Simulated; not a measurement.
# NbInO4: the cell at several levels of theory

The task here is to estimate one member of a computed series from the others.

Program: an electronic-structure code. PAW datasets, plane waves, zero pressure. Calculated at 0 K for a non-magnetic cell.

## The system as given

Space group P2/c (No. 13), monoclinic; a = 4.835 Å, b = 5.771 Å, c = 5.144 Å, β = 91.1° in the conventional setting, 11.96 Å³ an atom. Around Nb lie 6 O at 1.88–2.15 Å; around In lie 6 O at 2.10–2.23 Å; around O lie 1 Nb at 1.88 Å and 2 In at 2.15–2.23 Å; around O lie 2 Nb at 1.98–2.15 Å and 1 In at 2.10 Å.

Structure file:

```cif
data_structure
_symmetry_space_group_name_H-M 'P 1'
_symmetry_Int_Tables_number 1
_cell_length_a 4.8355
_cell_length_b 5.7709
_cell_length_c 5.1440
_cell_angle_alpha 90.000
_cell_angle_beta 91.130
_cell_angle_gamma 90.000
_cell_volume 143.52
loop_
_atom_site_label
_atom_site_type_symbol
_atom_site_fract_x
_atom_site_fract_y
_atom_site_fract_z
_atom_site_occupancy
Nb1 Nb 0.00000 0.17790 0.25000 1
Nb2 Nb 0.00000 0.82210 0.75000 1
In1 In 0.50000 0.68250 0.25000 1
In2 In 0.50000 0.31750 0.75000 1
O1 O 0.26000 0.61800 0.90100 1
O2 O 0.74000 0.61800 0.59900 1
O3 O 0.74000 0.38200 0.09900 1
O4 O 0.26000 0.38200 0.40100 1
O5 O 0.21700 0.89800 0.43800 1
O6 O 0.78300 0.89800 0.06200 1
O7 O 0.78300 0.10200 0.56200 1
O8 O 0.21700 0.10200 0.93800 1
```

Set-up of the first run:

input.yaml

```yaml
crystal:
  lattice:
    - [4.8355, 0.0, 0.0]
    - [0.0, 5.7709, 0.0]
    - [-0.1014445258, 0.0, 5.1429996119]
  atoms:
    - { symbol: Nb, position: [0.0, 0.1779, 0.25] }
    - { symbol: Nb, position: [0.0, 0.8221, 0.75] }
    - { symbol: In, position: [0.5, 0.6825, 0.25] }
    - { symbol: In, position: [0.5, 0.3175, 0.75] }
    - { symbol: O, position: [0.26, 0.618, 0.901] }
    - { symbol: O, position: [0.74, 0.618, 0.599] }
    - { symbol: O, position: [0.74, 0.382, 0.099] }
    - { symbol: O, position: [0.26, 0.382, 0.401] }
    - { symbol: O, position: [0.217, 0.898, 0.438] }
    - { symbol: O, position: [0.783, 0.898, 0.062] }
    - { symbol: O, position: [0.783, 0.102, 0.562] }
    - { symbol: O, position: [0.217, 0.102, 0.938] }
kpoints:
  mp_grid: { grid: [6, 4, 4] }
hamiltonian:
  xc: pbe
scf:
  occupations: { method: fermi_dirac, width: 0.02 }
relax:
  f_tol: 0.005
  cell: {}
```

Command:

```sh
$ dft run input.yaml --threads 8 --pin off --max-ram 20275MiB --backend cpu --events-out ev --progress --plain --runs-dir out
```

Among the steps run: Relaxing with PBE; r2SCAN: cell and atoms; Relaxing with PBEsol; LDA: cell and atoms.

One of the session's tables, all rows but one given; the rest of the session is left out.

```
 level  a (Å)  b (Å)  c (Å)  volume (Å³/atom)
   PBE  4.896  5.874  5.199            12.459
r2SCAN      ?      ?      ?                 ?
PBEsol  4.850  5.796  5.143            12.046
   LDA  4.809  5.738  5.102            11.732
```

Q: Estimate the row for r2SCAN from the others.

**Answer.** a (Å): 4.858; b (Å): 5.797; c (Å): 5.153; volume (Å³/atom): 12.094. In the column «a (Å)» it lies between PBEsol (4.850) and PBE (4.896).

What this shows: From the start to the first minimum the volume moved by +4.2 %. LDA gives the smallest cell and PBE the largest; they differ by 6.2 % in volume, a mean of 2.0 % in length.

Wall-clock times with 12 atoms in the input: PBEsol relaxation, 25 s; PBE relaxation, 31 s; r2SCAN relaxation, 38 s; LDA relaxation, 41 s. They ran on 8 threads of Intel Xeon Platinum 8259CL (Skylake/Cascade Lake). This isn't a like-for-like benchmark. The hosts were shared, and the program was a development build.
